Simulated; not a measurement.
Crystal: HfTc.

```
Hf Tc
1.0
     3.27000    0.00000    0.00000
     0.00000    3.27000    0.00000
     0.00000    0.00000    3.27000
Hf Tc
1 1
Direct
  0.00000 0.00000 0.00000
  0.50000 0.50000 0.50000
```

```yaml
Program: an electronic-structure code
Task: relaxation of cell and atoms
Functional: LDA
Potentials_or_basis: all-electron LAPW, scalar-relativistic
Basis_error_allowed: 0.001 eV/atom
k_mesh: 8 × 8 × 8
Occupations: fermi-dirac, width 0.05 eV
Spin: no spin polarisation
```

At the start: volume 17.48 Å³/atom.

**Question.** Where does the relaxation end?

**Answer.** Over 4 steps the energy falls by 44.7 meV/atom and the volume is 16.38 Å³/atom (-6.3 %); space group Pm-3m (No. 221, to 0.05 Å).

The path:
| step | energy change (eV) | largest force (eV/Å) | volume (Å³) |
| --- | --- | --- | --- |
| 1 | 0.0000 | 0.0000 | 34.97 |
| 2 | -0.0878 | 0.0000 | 33.03 |
| 3 | -0.0895 | 0.0000 | 32.75 |
| 4 | -0.0895 | 0.0000 | 32.75 |

Final structure:
```yaml
crystal:
  lattice:
    - [3.19947, 0.00000, 0.00000]
    - [0.00000, 3.19947, 0.00000]
    - [0.00000, 0.00000, 3.19947]
  atoms:
    - { symbol: Hf, position: [0.00000, 0.00000, 0.00000] }
    - { symbol: Tc, position: [0.50000, 0.50000, 0.50000] }
```

The LDA cell relaxation behind this (2 atoms in its input) needed 59 s on one thread of Arm Neoverse V2, with a peak memory of 0.36 GiB. The command was `dft run input.yaml --threads 1 --pin off --max-ram 3072MiB --backend cpu --events-out ev --progress --plain --runs-dir out`. The host was shared with other jobs. The program was a development build.
